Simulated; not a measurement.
# Cs2Se: a trial structure relaxed, part 2 of 3

Aim: relax Cs2Se from this start, structure listed in a database for this formula (Pnma, No. 62), and see where it ends.

DFT PBE, scalar-relativistic, plane waves, PAW. Earlier steps stand in the parts before.

## (3) Full relaxation

input.yaml reads:

```yaml
crystal:
  lattice:
    - [8.96443388, 0.0, 0.0]
    - [0.0, 5.54345983, 0.0]
    - [0.0, 0.0, 10.89023568]
  atoms:
    - { symbol: Cs, position: [0.02594722, 0.25, 0.82824615] }
    - { symbol: Cs, position: [0.52594722, 0.25, 0.67175385] }
    - { symbol: Cs, position: [0.97405278, 0.75, 0.17175385] }
    - { symbol: Cs, position: [0.47405278, 0.75, 0.32824615] }
    - { symbol: Cs, position: [0.1451203, 0.25, 0.42644728] }
    - { symbol: Cs, position: [0.6451203, 0.25, 0.07355272] }
    - { symbol: Cs, position: [0.8548797, 0.75, 0.57355272] }
    - { symbol: Cs, position: [0.3548797, 0.75, 0.92644728] }
    - { symbol: Se, position: [0.24521977, 0.25, 0.11226708] }
    - { symbol: Se, position: [0.74521977, 0.25, 0.38773292] }
    - { symbol: Se, position: [0.75478023, 0.75, 0.88773292] }
    - { symbol: Se, position: [0.25478023, 0.75, 0.61226708] }
basis:
  ecutwfc: 420
kpoints:
  mp_grid: { grid: [4, 6, 4] }
hamiltonian:
  xc: pbe
scf:
  occupations: { method: gaussian, width: 0.02 }
output:
  forces: true
  stress: true
  eigenvalues: true
relax:
  adjacent_minimum: "off"
  f_tol: 0.01
  max_steps: 80
  cell: { stress_tol: 0.05 }
```

Run with:

```sh
dft run input.yaml --threads 1 --pin off --max-ram 2560MiB --backend cpu --events-out ev --progress --plain --runs-dir out
```

Output:

```text
Warning: RAYON_NUM_THREADS=1 ignored (pool sized by the plan → 1); use --threads N
Engine: dft, x86_64-unknown-linux-gnu
Pseudopotentials: kind: paw
Pseudopotential: Cs, paw, valence charge 9, recommended cutoff 420 eV (normal), Cs.paw
Pseudopotential: Se, paw, valence charge 16, recommended cutoff 420 eV (normal), Se.paw
Functional definition: PBE
  parameter kappa = 0.804
  parameter beta = 0.06672455060314922
  exchange = pbe_x(kappa = kappa, mu = beta*pi^2/3)
  correlation = pbe_c(beta = beta)
Crystal: 12 atoms, lattice volume = 541.179 Å³
Basis set: ecut = 420 eV, 10591 PW (Γ), exchange–correlation on 120×80×150 points (8 copies of the dense FFT grid, shifted against one another)
Bands: 82, of which v1, the nominal top of the filled ones, is band 68 counted from 1 (67 counted from 0)
Symmetry: 8 space group operations
Space group: Pnma (ITA 62), of the structure as read, at distance tolerance 8.1e-5 Å
k-points: 36 of 96
Non-local potential: Cs, projectors of the file, l = 0: 3, l = 1: 2, l = 2: 2, l = 3: 2
Non-local potential: Se, projectors of the file, l = 0: 2, l = 1: 2, l = 2: 3, l = 3: 1
PAW form: soft (Blöchl's): semilocal exchange-correlation on the pseudo side does not see the compensation charge
PAW one-centre angular grid: Cs, 194 points (default); XC on 64 Gauss nodes
PAW one-centre angular grid: Se, 590 points (default); XC on 64 Gauss nodes
Initial density: superposition of atomic densities (neutral atoms: chi_scale 0, normalization atom), corrected by the library's trained network
Initial wavefunctions: pseudopotential atomic-orbital guess
Functional: x = pbe(κ = 0.804, μ = 0.2195149727645171), c = pbe(β = 0.06672455060314922)
SCF iter   1: F=—  HF=-67255.155179 eV  |F-HF|=—  |Δ(HF+E_count)|=         —  Δρ=7.07e-4  dr2=3.85e-3  ethr=1.77e-3  ⟨swp⟩=10.4  Hψ=13604  notcnv=0  defer=6
preconditioner: auto → Resta (q_TF=auto, 2.167 Å⁻¹)  ε∞=3.1  [insulator: Δε(μ)=1.919 eV  Ē_g=9.926 eV  σ=0.020 eV  W_gap=1.00  n_scr=86 (ndim 8)  ℏωp=14.3 eV  f_vac=0.048  D(μ)=0.00/eV (n_scr^D=0)  ε∞_Penn≈3.1]
SCF iter   2: F=—  HF=-67255.158677 eV  |F-HF|=—  |Δ(HF+E_count)|=   3.50e-3  Δρ=3.30e-4  dr2=1.04e-3  ethr=2.83e-6  ⟨swp⟩=2.7  Hψ=5641  notcnv=0  defer=234
SCF iter   3: F=—  HF=-67255.158912 eV  |F-HF|=—  |Δ(HF+E_count)|=   2.35e-4  Δρ=2.04e-4  dr2=3.56e-4  ethr=7.65e-7  ⟨swp⟩=2.1  Hψ=3346  notcnv=0  defer=234
SCF iter   4: F=—  HF=-67255.159237 eV  |F-HF|=—  |Δ(HF+E_count)|=   3.25e-4  Δρ=4.45e-5  dr2=1.39e-5  ethr=2.61e-7  ⟨swp⟩=2.0  Hψ=4131  notcnv=0  defer=234
SCF iter   5: F=—  HF=-67255.159046 eV  |F-HF|=—  |Δ(HF+E_count)|=   1.91e-4  Δρ=2.57e-5  dr2=4.11e-6  ethr=1.02e-8  ⟨swp⟩=2.0  Hψ=5139  notcnv=0  defer=234
SCF iter   6: F=—  HF=-67255.159049 eV  |F-HF|=—  |Δ(HF+E_count)|=   3.10e-6  Δρ=5.26e-6  dr2=2.31e-7  ethr=3.02e-9  ⟨swp⟩=2.0  Hψ=4131  notcnv=0  defer=234
SCF iter   7: F=-67255.159049 eV  HF=-67255.159049 eV  |F-HF|=1.54e-8  |Δ(HF+E_count)|=   2.94e-7  Δρ=1.14e-6  dr2=1.17e-8  ethr=7.35e-11  ⟨swp⟩=11.2  Hψ=13870  notcnv=0
SCF 1 converged in 7 iterations: F = -67255.159049 eV  dr2 = 1.17e-8
relax step   1: F+E_penalty+E_count = -67255.15904926 eV  Δ(F+E_penalty+E_count) = +0.000e0 eV  max|allowed force component| = 1.674e-2 eV/Å  Δτ_max = 0.0000 Å  P = +0.347 GPa  Ω = 541.179 Å³  (7 SCF iters, dr2 threshold 1.00e-7 eV, accepted)
Crystal: 12 atoms, lattice volume = 547.437 Å³
Basis set: ecut = 420 eV, 10717 PW (Γ), exchange–correlation on 120×80×150 points (8 copies of the dense FFT grid, shifted against one another)
Initial density: handed on by an earlier stage of this run
Initial wavefunctions: those handed on with the density
iter 1 solved again at ethr=3.62e-6 eV; its pass at ethr=3.10e-3 eV (dr2=4.92e-3 eV) is discarded
SCF iter   1: F=—  HF=-67255.172605 eV  |F-HF|=—  |Δ(HF+E_count)|=         —  Δρ=7.71e-4  dr2=5.03e-3  ethr=3.62e-6  ⟨swp⟩=2.8  Hψ=13177  notcnv=0
preconditioner: auto → Resta (q_TF=auto, 2.163 Å⁻¹)  ε∞=3.0  [insulator: Δε(μ)=1.890 eV  Ē_g=9.916 eV  σ=0.020 eV  W_gap=1.00  n_scr=86 (ndim 8)  ℏωp=14.2 eV  f_vac=0.049  D(μ)=0.00/eV (n_scr^D=0)  ε∞_Penn≈3.0]
SCF iter   2: F=—  HF=-67255.171172 eV  |F-HF|=—  |Δ(HF+E_count)|=   1.43e-3  Δρ=2.61e-4  dr2=3.38e-4  ethr=3.62e-6  ⟨swp⟩=2.0  Hψ=4474  notcnv=0
SCF iter   3: F=—  HF=-67255.170894 eV  |F-HF|=—  |Δ(HF+E_count)|=   2.77e-4  Δρ=7.52e-5  dr2=2.19e-5  ethr=2.48e-7  ⟨swp⟩=2.0  Hψ=5400  notcnv=0
SCF iter   4: F=—  HF=-67255.170906 eV  |F-HF|=—  |Δ(HF+E_count)|=   1.17e-5  Δρ=2.80e-5  dr2=4.60e-6  ethr=1.61e-8  ⟨swp⟩=2.0  Hψ=5112  notcnv=0
SCF iter   5: F=-67255.170910 eV  HF=-67255.170909 eV  |F-HF|=2.52e-7  |Δ(HF+E_count)|=   3.32e-6  Δρ=5.26e-6  dr2=1.81e-7  ethr=2.88e-10  ⟨swp⟩=5.7  Hψ=15215  notcnv=0
SCF 2 converged in 5 iterations: F = -67255.170910 eV  dr2 = 1.81e-7
relax step   2: F+E_penalty+E_count = -67255.17090961 eV  Δ(F+E_penalty+E_count) = -1.186e-2 eV  max|allowed force component| = 1.568e-2 eV/Å  Δτ_max = 0.0093 Å  P = +0.199 GPa  Ω = 547.437 Å³  energy of the carried Pulay correction = -5.356e-5 eV  (5 SCF iters, dr2 threshold 3.91e-7 eV, accepted)
Crystal: 12 atoms, lattice volume = 557.428 Å³
Basis set: ecut = 420 eV, 10937 PW (Γ), exchange–correlation on 120×80×150 points (8 copies of the dense FFT grid, shifted against one another)
iter 1 solved again at ethr=1.78e-5 eV; its pass at ethr=3.10e-3 eV (dr2=2.41e-2 eV) is discarded
SCF iter   1: F=—  HF=-67255.187457 eV  |F-HF|=—  |Δ(HF+E_count)|=         —  Δρ=1.88e-3  dr2=2.36e-2  ethr=1.78e-5  ⟨swp⟩=3.1  Hψ=13652  notcnv=0
preconditioner: auto → Resta (q_TF=auto, 2.157 Å⁻¹)  ε∞=3.0  [insulator: Δε(μ)=1.859 eV  Ē_g=9.903 eV  σ=0.020 eV  W_gap=1.00  n_scr=90 (ndim 8)  ℏωp=14.1 eV  f_vac=0.054  D(μ)=0.00/eV (n_scr^D=0)  ε∞_Penn≈3.0]
SCF iter   2: F=—  HF=-67255.180542 eV  |F-HF|=—  |Δ(HF+E_count)|=   6.92e-3  Δρ=7.06e-4  dr2=2.25e-3  ethr=1.74e-5  ⟨swp⟩=2.3  Hψ=4875  notcnv=0
SCF iter   3: F=—  HF=-67255.180065 eV  |F-HF|=—  |Δ(HF+E_count)|=   4.77e-4  Δρ=1.71e-4  dr2=1.59e-4  ethr=1.66e-6  ⟨swp⟩=2.1  Hψ=5732  notcnv=0
SCF iter   4: F=—  HF=-67255.180115 eV  |F-HF|=—  |Δ(HF+E_count)|=   5.07e-5  Δρ=6.99e-5  dr2=3.60e-5  ethr=1.17e-7  ⟨swp⟩=2.0  Hψ=5400  notcnv=0
SCF iter   5: F=—  HF=-67255.179923 eV  |F-HF|=—  |Δ(HF+E_count)|=   1.92e-4  Δρ=1.44e-5  dr2=1.83e-6  ethr=2.65e-8  ⟨swp⟩=2.1  Hψ=4471  notcnv=0
SCF iter   6: F=-67255.179925 eV  HF=-67255.179925 eV  |F-HF|=1.57e-7  |Δ(HF+E_count)|=   1.96e-6  Δρ=3.64e-6  dr2=1.36e-7  ethr=1.02e-10  ⟨swp⟩=5.4  Hψ=14691  notcnv=0
SCF 3 converged in 6 iterations: F = -67255.179925 eV  dr2 = 1.36e-7
relax step   3: F+E_penalty+E_count = -67255.17992550 eV  Δ(F+E_penalty+E_count) = -9.016e-3 eV  max|allowed force component| = 9.200e-3 eV/Å  Δτ_max = 0.0308 Å  P = +0.005 GPa  Ω = 557.428 Å³  energy of the carried Pulay correction = -1.378e-4 eV  (6 SCF iters, dr2 threshold 1.39e-7 eV, accepted)
[... 14 lines left out ...]
relax step   4: F+E_penalty+E_count = -67255.18084971 eV  Δ(F+E_penalty+E_count) = -9.242e-4 eV  max|allowed force component| = 5.795e-3 eV/Å  Δτ_max = 0.0123 Å  P = -0.017 GPa  Ω = 559.030 Å³  energy of the carried Pulay correction = -1.512e-4 eV  (9 SCF iters, accepted)
[... 13 lines left out ...]
relax step   5: F+E_penalty+E_count = -67255.18105928 eV  Δ(F+E_penalty+E_count) = -2.096e-4 eV  max|allowed force component| = 7.066e-3 eV/Å  Δτ_max = 0.0190 Å  P = +0.005 GPa  Ω = 559.249 Å³  energy of the carried Pulay correction = -1.530e-4 eV  (9 SCF iters, accepted)
Basis set: ecut = 420 eV, 10965 PW (Γ), exchange–correlation on 128×80×150 points (8 copies of the dense FFT grid, shifted against one another)
Initial wavefunctions: pseudopotential atomic-orbital guess (no wavefunctions were taken with the density)
iter 1 solved again at ethr=1.03e-6 eV; its pass at ethr=3.10e-3 eV (dr2=1.40e-3 eV) is discarded
SCF iter   1: F=—  HF=-67255.154171 eV  |F-HF|=—  |Δ(HF+E_count)|=         —  Δρ=3.10e-4  dr2=2.84e-5  ethr=1.03e-6  ⟨swp⟩=3.8  Hψ=20627  notcnv=0
preconditioner: auto → Resta (q_TF=auto, 2.155 Å⁻¹)  ε∞=3.0  [insulator: Δε(μ)=1.835 eV  Ē_g=9.890 eV  σ=0.020 eV  W_gap=1.00  n_scr=90 (ndim 8)  ℏωp=14.0 eV  f_vac=0.055  D(μ)=0.00/eV (n_scr^D=0)  ε∞_Penn≈3.0]
SCF iter   2: F=—  HF=-67255.174554 eV  |F-HF|=—  |Δ(HF+E_count)|=   2.04e-2  Δρ=1.56e-4  dr2=6.08e-6  ethr=2.09e-8  ⟨swp⟩=2.1  Hψ=5042  notcnv=0
SCF iter   3: F=—  HF=-67255.179446 eV  |F-HF|=—  |Δ(HF+E_count)|=   4.89e-3  Δρ=7.98e-5  dr2=1.90e-6  ethr=4.47e-9  ⟨swp⟩=2.0  Hψ=4392  notcnv=0
SCF iter   4: F=—  HF=-67255.181167 eV  |F-HF|=—  |Δ(HF+E_count)|=   1.72e-3  Δρ=9.95e-6  dr2=1.18e-7  ethr=1.39e-9  ⟨swp⟩=2.0  Hψ=4392  notcnv=0
SCF iter   5: F=—  HF=-67255.181193 eV  |F-HF|=—  |Δ(HF+E_count)|=   2.56e-5  Δρ=1.48e-6  dr2=1.73e-8  ethr=8.65e-11  ⟨swp⟩=2.0  Hψ=5400  notcnv=0
SCF iter   6: F=—  HF=-67255.181193 eV  |F-HF|=—  |Δ(HF+E_count)|=   1.86e-7  Δρ=6.15e-7  dr2=6.39e-9  ethr=1.27e-11  ⟨swp⟩=2.0  Hψ=4392  notcnv=0
SCF iter   7: F=—  HF=-67255.181193 eV  |F-HF|=—  |Δ(HF+E_count)|=   3.25e-9  Δρ=1.79e-7  dr2=4.87e-10  ethr=4.70e-12  ⟨swp⟩=2.1  Hψ=4263  notcnv=0
SCF iter   8: F=-67255.181193 eV  HF=-67255.181193 eV  |F-HF|=0.00e0  |Δ(HF+E_count)|=  2.47e-10  Δρ=1.45e-8  dr2=2.36e-12  ethr=1.00e-12  ⟨swp⟩=5.1  Hψ=9351  notcnv=0
SCF 6 converged in 8 iterations: F = -67255.181193 eV  dr2 = 2.36e-12
relax step   6: F+E_penalty+E_count = -67255.18119275 eV  Δ(F+E_penalty+E_count) = -1.335e-4 eV  max|allowed force component| = 7.063e-3 eV/Å  Δτ_max = 0.0000 Å  P = +0.005 GPa  Ω = 559.249 Å³  stress off target by 1.50e-2 GPa  SCF on the basis re-selected at this cell (its energy is not comparable with the rows above)  (8 SCF iters)
basis re-selected at this cell: Δ(F+E_penalty+E_count) = -1.335e-4 eV, ΔP = -0.000 GPa vs the last step (what re-selecting the basis moved, of the pressure what is left beyond the Pulay correction that the steps carried, after the strain that the cell walked since its last selection, with what the two solves' SCF thresholds leave and, on support functions, any second-order correction that the steps lacked; it is no measure of the basis error at this ecutwfc). The dense FFT grid was sized anew with the basis: this SCF ran on 64×40×75 points, the steps before it on 60×40×75, so part of this shift can come from that change (see relax.cell in the input reference). This SCF's stress stands 1.50e-2 GPa from its target on what of the cell is left free (relax.cell.stress_tol is 5.00e-2 GPa) and its largest allowed force component is 7.06e-3 eV/Å (relax.f_tol is 1.00e-2 eV/Å): within both
SCF converged after 8 iterations
Free energy (F): -67255.181193 eV
Harris-Foulkes:  -67255.181193 eV  (|F-HF|=0.00e0)
Internal energy: -67255.181193 eV  (E = F + TS)
E sigma→0 (E₀):  -67255.181193 eV
Fermi energy:    5.509324 eV
--- Per-component energies (eV) ---
  E_band       = -2015.298155
  E_kinetic    = 1616.769993
  E_local      = -14360.500093  (includes V_loc(G=0)·N_el)
  E_nonlocal   = -2142.355099
  E_hartree    = 6786.325176
  E_xc         = -1816.485992
  E_vxc        = -1411.265251  (∫ρ·V_xc dr)
  E_paw        = -48179.304557  (= ΣΔE_a)
  E_vpaw       = 709.404194  (= ΣTr[D̂ρ^β])
  E_aug_tail   = -0.002394  (compensation charges beyond the density's cutoff)
  E_ewald      = -9159.628227
  E_smearing   = -0.000000  (= −TS)
  E_closure    = 0.000000  (closes the sum)
  Σ components = -67255.181193   (vs F -67255.181193, Δ=0.00e0)
--- Forces (eV/Å), atoms counted from 1 ---
  atom   1  Cs    -0.00010559     0.00000000    -0.00706330
  atom   2  Cs    -0.00010559     0.00000000     0.00706330
  atom   3  Cs     0.00010559     0.00000000     0.00706330
  atom   4  Cs     0.00010559     0.00000000    -0.00706330
  atom   5  Cs    -0.00322142     0.00000000    -0.00227020
  atom   6  Cs    -0.00322142    -0.00000000     0.00227020
  atom   7  Cs     0.00322142     0.00000000     0.00227020
  atom   8  Cs     0.00322142     0.00000000    -0.00227020
  atom   9  Se    -0.00356546     0.00000000     0.00339857
  atom  10  Se    -0.00356546     0.00000000    -0.00339857
  atom  11  Se     0.00356546     0.00000000    -0.00339857
  atom  12  Se     0.00356546     0.00000000     0.00339857
  max |Σ_I F_I| component: 8.67e-19 eV/Å
--- Stress (GPa, compression-positive) ---
       -0.012498       0.000000       0.000000
        0.000000       0.014993       0.000000
        0.000000       0.000000       0.011080
  P = ⅓ Tr σ = 0.0045 GPa (0.045 kbar)
--- Band table (eV; the first three rows and the last of 36) ---
  k-point 0: bands = ["-40.5299", "-40.5299", "-40.5299", "-40.5299", "-40.5289", "-40.5289", "-40.5289", "-40.5289", "-40.5268", "-40.5268", "-40.5268", "-40.5268", "-40.5237", "-40.5237", "-40.5237", "-40.5237", "-40.5227", "-40.5227", "-40.5227", "-40.5227", "-17.0853", "-17.0628", "-17.0568", "-17.0441", "-16.7792", "-16.7671", "-16.7191", "-16.7153", "-5.8063", "-5.7616", "-5.7506", "-5.5792", "-4.1919", "-4.1337", "-4.1044", "-4.0158", "-3.9245", "-3.9104", "-3.8988", "-3.8811", "-3.8726", "-3.8519", "-3.8331", "-3.8048", "-3.8007", "-3.7716", "-3.7689", "-3.5875", "-3.5310", "-3.4687", "-3.4576", "-3.4320", "-3.4142", "-3.3872", "-3.3628", "-3.3570", "3.9713", "3.9957", "4.0677", "4.2107", "4.2160", "4.2387", "4.2426", "4.2528", "4.2760", "4.3484", "4.4688", "4.5954", "6.4233", "7.2625", "7.7535", "7.9081", "7.9399", "8.1951", "8.2397", "8.2892", "8.4816", "8.5754", "8.6226", "8.9411", "8.9413", "9.0770"]
  k-point 1: bands = ["-40.5299", "-40.5299", "-40.5299", "-40.5299", "-40.5289", "-40.5289", "-40.5289", "-40.5289", "-40.5268", "-40.5268", "-40.5268", "-40.5268", "-40.5237", "-40.5237", "-40.5237", "-40.5237", "-40.5227", "-40.5227", "-40.5227", "-40.5227", "-17.0826", "-17.0677", "-17.0535", "-17.0455", "-16.7774", "-16.7689", "-16.7185", "-16.7158", "-5.8070", "-5.7630", "-5.7261", "-5.6016", "-4.1985", "-4.1331", "-4.1148", "-3.9912", "-3.9858", "-3.9305", "-3.8855", "-3.8756", "-3.8728", "-3.8612", "-3.8523", "-3.8148", "-3.7571", "-3.7394", "-3.7194", "-3.6223", "-3.4995", "-3.4981", "-3.4696", "-3.4253", "-3.4193", "-3.3778", "-3.3610", "-3.3544", "3.9678", "4.0334", "4.0574", "4.1529", "4.1782", "4.2019", "4.2225", "4.2717", "4.3301", "4.4022", "4.4447", "4.5567", "6.6817", "7.3897", "7.8120", "7.8240", "7.8531", "7.9903", "8.1549", "8.2261", "8.3342", "8.4648", "8.6927", "8.7161", "9.1242", "9.1316"]
  k-point 2: bands = ["-40.5299", "-40.5299", "-40.5299", "-40.5299", "-40.5289", "-40.5289", "-40.5289", "-40.5289", "-40.5268", "-40.5268", "-40.5268", "-40.5268", "-40.5237", "-40.5237", "-40.5237", "-40.5237", "-40.5227", "-40.5227", "-40.5227", "-40.5227", "-17.0757", "-17.0757", "-17.0490", "-17.0490", "-16.7731", "-16.7731", "-16.7171", "-16.7171", "-5.7894", "-5.7894", "-5.6594", "-5.6594", "-4.1823", "-4.1823", "-4.0616", "-4.0616", "-3.9451", "-3.9451", "-3.9068", "-3.9068", "-3.8533", "-3.8533", "-3.8458", "-3.8458", "-3.6901", "-3.6901", "-3.6839", "-3.6839", "-3.5131", "-3.5131", "-3.4563", "-3.4563", "-3.3779", "-3.3779", "-3.3620", "-3.3620", "3.9866", "3.9866", "4.1171", "4.1171", "4.1863", "4.1863", "4.2069", "4.2069", "4.4274", "4.4274", "4.4549", "4.4549", "7.2906", "7.2906", "7.7107", "7.7107", "7.8183", "7.8183", "8.0970", "8.0970", "8.2933", "8.2933", "8.6390", "8.6390", "9.1712", "9.1712"]
  k-point 35: bands = ["-40.5299", "-40.5299", "-40.5299", "-40.5299", "-40.5289", "-40.5289", "-40.5289", "-40.5289", "-40.5268", "-40.5268", "-40.5268", "-40.5268", "-40.5237", "-40.5237", "-40.5237", "-40.5237", "-40.5227", "-40.5227", "-40.5227", "-40.5227", "-17.0566", "-17.0566", "-17.0566", "-17.0566", "-16.7472", "-16.7472", "-16.7472", "-16.7472", "-5.7675", "-5.7675", "-5.7675", "-5.7675", "-4.1313", "-4.1313", "-4.1313", "-4.1313", "-3.9996", "-3.9996", "-3.9996", "-3.9996", "-3.8632", "-3.8632", "-3.8632", "-3.8632", "-3.6785", "-3.6785", "-3.6785", "-3.6785", "-3.4390", "-3.4390", "-3.4390", "-3.4390", "-3.3735", "-3.3735", "-3.3735", "-3.3735", "4.0100", "4.0100", "4.0100", "4.0100", "4.3541", "4.3541", "4.3541", "4.3541", "4.4235", "4.4235", "4.4235", "4.4235", "8.1498", "8.1498", "8.1498", "8.1498", "8.2177", "8.2177", "8.2177", "8.2177", "8.9027", "8.9027", "8.9027", "8.9027", "9.3646", "9.3646"]
--- Relaxed structure (5 steps of the walk, 5 accepted, 1 SCFs on fresh bases) ---
  F+E_penalty+E_count = -67255.18119275 eV   max|allowed force component| = 7.063e-3 eV/Å   (the final SCF, on the basis selected at the relaxed cell)
  cell:  # Å, volume = 559.2491 Å³
    - [9.122757921268244, 0.0, 0.0]
    - [0.0, 5.606692894492337, 0.0]
    - [0.0, 0.0, 10.933832000603278]
  atoms:
    - { symbol: Cs, position: [0.020323363878753622, 0.24999999999999997, 0.8326029478201279] }
    - { symbol: Cs, position: [0.5203233638787536, 0.24999999999999997, 0.6673970521798718] }
    - { symbol: Cs, position: [0.9796766361212462, 0.7499999999999999, 0.16739705217987189] }
    - { symbol: Cs, position: [0.47967663612124645, 0.7499999999999999, 0.33260294782012806] }
    - { symbol: Cs, position: [0.143546006837771, 0.24999999999999997, 0.4236730255955134] }
    - { symbol: Cs, position: [0.6435460068377711, 0.24999999999999997, 0.07632697440448644] }
    - { symbol: Cs, position: [0.8564539931622289, 0.7499999999999999, 0.5763269744044864] }
    - { symbol: Cs, position: [0.35645399316222903, 0.7499999999999999, 0.9236730255955135] }
    - { symbol: Se, position: [0.24622227839895963, 0.24999999999999997, 0.10818010385801999] }
    - { symbol: Se, position: [0.7462222783989596, 0.24999999999999997, 0.39181989614197993] }
    - { symbol: Se, position: [0.7537777216010404, 0.7499999999999999, 0.8918198961419799] }
    - { symbol: Se, position: [0.25377772160104034, 0.7499999999999999, 0.6081801038580199] }
```

It took 5.8 min on 1 thread of Intel Xeon 6975P-C (Granite Rapids), shared host; peak memory 1.5 GiB.

The steps of the relaxation:

| step | energy from step 1 (eV/cell) | largest force component (eV/Å) | pressure (GPa) | volume (Å³) |
| --- | --- | --- | --- | --- |
| 1 | 0.0000 | 0.0167 | 0.35 | 541.18 |
| 2 | -0.0119 | 0.0157 | 0.20 | 547.44 |
| 3 | -0.0209 | 0.0092 | 0.01 | 557.43 |
| 4 | -0.0218 | 0.0058 | -0.02 | 559.03 |
| 5 | -0.0220 | 0.0071 | 0.00 | 559.25 |
| 6 | -0.0221 | 0.0071 | 0.00 | 559.25 |

Step 1 is the start. Step 6 repeats the geometry before it on a plane-wave basis chosen anew for that cell, so its energy need not be comparable with the rows above.

|  | before | after | change |
| --- | --- | --- | --- |
| a (Å) | 8.964 | 9.123 | +1.8 % |
| b (Å) | 5.543 | 5.607 | +1.1 % |
| c (Å) | 10.890 | 10.934 | +0.4 % |
| volume (Å³/atom) | 45.10 | 46.60 | +3.3 % |
| shortest distance (Å) | 3.537 | 3.574 | +1.1 % |
| space group (0.01 Å) | Pnma | Pnma | same |

Forces and stress were held to the start's 8 operations: a distortion of lower symmetry was not tested.

(Continued in part 3 of 3.)
